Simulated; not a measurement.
A run on Cs3HSe2O8

```yaml
crystal:
  lattice:
    - [5.544271, -3.256237, 0.0]
    - [5.544271, 3.256237, 0.0]
    - [-3.226413, 0.0, 8.058819]
  atoms:
    - { symbol: Cs, position: [0.802028, 0.802028, 0.390051] }
    - { symbol: Cs, position: [0.197972, 0.197972, 0.609949] }
    - { symbol: Cs, position: [0.0, 0.0, 0.0] }
    - { symbol: H, position: [0.5, 0.5, 0.0] }
    - { symbol: Se, position: [0.571074, 0.571074, 0.765901] }
    - { symbol: Se, position: [0.428926, 0.428926, 0.234099] }
    - { symbol: O, position: [0.712923, 0.712923, 0.742394] }
    - { symbol: O, position: [0.287077, 0.287077, 0.257606] }
    - { symbol: O, position: [0.603011, 0.603011, 0.977858] }
    - { symbol: O, position: [0.396989, 0.396989, 0.022142] }
    - { symbol: O, position: [0.697391, 0.272816, 0.690654] }
    - { symbol: O, position: [0.727184, 0.302609, 0.309346] }
    - { symbol: O, position: [0.302609, 0.727184, 0.309346] }
    - { symbol: O, position: [0.272816, 0.697391, 0.690654] }
kpoints:
  mp_grid: { grid: [4, 4, 3] }
scf:
  max_iter: 75
hamiltonian:
  xc: pbe
  pseudopotentials: { kind: paw, frozen_core: stored }
output:
  forces: true
  stress: true
  populations: true
  efg:
    quadrupole_moments_barn: { Cs: -0.00343, H: 0.00285783, O: -0.02558 }
```

```sh
dft run input.yaml --threads 1 --pin off --max-ram 3072MiB --backend cpu --events-out ev --progress --plain --runs-dir out
```

Problem. What happens when this input is run?

Solution. The program refused the input. The input holds no occupation method. The program says:

```
Error: YAML parse error: `scf.occupations.method` is required: fixed only where the cell keeps a band gap throughout the run, explicit beside scf.occupations.values (under evaluate: without them), else a smearing such as fermi_dirac (scf.occupations.width is optional; its entry in the input reference gives the default)
```

Against a sound input the change was `scf.occupations`: {method: fermi_dirac, width: 0.02} → not typed; `scf.max_iter`: not typed → 75.

With the sound settings the run converges and gives V_zz (10²¹ V/m²) Cs1 3.64 (η 0.32), Cs3 5.13 (η 0.88), H -0.35 (η 0.93), Se 5.22 (η 0.10), O7 18.49 (η 0.03), O9 16.06 (η 0.51), among others; a site carries the number of its first atom in the input. The largest force is 0.3 eV/Å, so the atoms aren't at the calculated equilibrium and relaxing them would move these values. Without spin–orbit coupling (the program notes it for Cs) the gradients can shift by some per cent, and by up to a factor of two, as the program warns.
